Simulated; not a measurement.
Clusters are cut from relaxed bulk BaO (P6_3mc, not its usual structure, 26.31 Å³/atom, gap on the mesh 2.14 eV) and relaxed in a periodic box with vacuum; the excess energy counts from that bulk.

Computed with DFT PBE, scalar-relativistic, plane waves, PAW.

Plane waves to 420 eV, a k mesh through Γ of 1×1×1 on the computed 6-atom cell and Gaussian smearing (0.05 eV); collinear spin from starting moments 0.4 0.4 0.4 0.4 0.4 0.4 μB.

Start (Ba3O3, sphere cut):

```xyz
6
Lattice="10.7000 0.0000 0.0000 0.0000 12.6000 0.0000 0.0000 0.0000 13.0000" Properties=species:S:1:pos:R:3 pbc="T T T"
Ba    4.2656    4.4217    5.2061
Ba    6.4344    8.1783    5.2061
Ba    6.4344    5.6739    8.4358
O     4.2656    4.4217    7.7939
O     6.4344    8.1783    7.7939
O     6.4344    5.6739    4.5642
```

**Question.** What does the relaxation give?

**Answer.** The free energy falls by 471 meV/atom.

| Item | Value |
| --- | --- |
| excess energy (eV per host atom) | 0.814 |
| gap on the mesh (eV) | 1.83 |
| highest filled level or Fermi level under vacuum (eV) | 3.36 |
| size of the moment (μB per cell) | 0.00 |

Relaxed structure:
```xyz
6
Lattice="10.7000 0.0000 0.0000 0.0000 12.6000 0.0000 0.0000 0.0000 13.0000" Properties=species:S:1:pos:R:3 pbc="T T T"
Ba    4.3325    4.3340    5.3316
Ba    6.5954    8.1095    5.2783
Ba    6.2893    5.7659    8.0308
O     4.3668    4.4811    7.4814
O     6.5188    8.0536    7.4307
O     6.1660    5.8037    5.4472
```

Spin-orbit coupling is left out, which matters for the bands of heavy elements.

Each run keeps its start's symmetry and one magnetic start, so lower states can exist.

Time: 69 s on 4 threads of Arm Neoverse V2 (shared host), peak memory 1.3 GiB.